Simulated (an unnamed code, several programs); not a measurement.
K4BeP2 (started from an entry of an open crystallographic database), relaxed with PBE in the unnamed code (plane waves, PAW): the symmetry is R-3m (No. 166, trigonal); a = 5.599 Å, c = 25.277 Å in the conventional setting, 32.67 Å³ an atom. K is surrounded by 3 P at 3.35 Å and 3 Be at 3.42 Å; K is surrounded by 4 P at 3.28–3.43 Å; Be is surrounded by 2 P at 2.00 Å and 6 K at 3.42 Å; P is surrounded by 1 Be at 2.00 Å and 7 K at 3.28–3.43 Å. The cell was then scaled with its shape and fractional coordinates held, which makes it stiffer than a relaxed compression. The values are computed, spin-unpolarised, and not measurements.

```tsv
V (Å³/atom)	E (meV/atom)
30.712	8.84
32.672	0.00
33.652	1.89
34.633	7.22
```

Question: Pass a cubic E = c₀ + c₁u + c₂u² + c₃u³, with u = V − 32.917 Å³, through these points.

Answer: c₀ = 0.12, c₁ = +0.985, c₂ = 2.014, c₃ = -0.1027 (meV and Å³).

Question: Where is the minimum, and what bulk modulus follows?

Answer: dE/du = 0 at u = -0.240, so V₀ = 32.68 Å³. B = V₀ d²E/dV² = 32.68 × (2c₂ + 6c₃u) = 32.68 × 4.176 = 136 meV/Å³, and 1 meV/Å³ is 0.16022 GPa: 22 GPa. A third-order Birch-Murnaghan fit to all five points gives 32.67 Å³ and 22 GPa.

Question: Predict the energy and the pressure at the withheld volume, 31.692 Å³.

Answer: With u = -1.225: E ≈ 2.12 meV and P = −dE/dV ≈ +0.71 GPa. The run gives 2.10 meV and, from its stress, +0.70 GPa.

Time and hardware: 5 of the runs behind this (PBE single point; inputs of 7 atoms) took 2.9 to 6 s of wall time each (median 3.2 s), on 2 threads of Arm Neoverse V1. Launch command: `dft run input.yaml --threads 2 --pin off --max-ram 3686MiB --backend cpu --events-out ev --progress --plain --runs-dir out`. The hosts were shared, and the unnamed code was a development build.
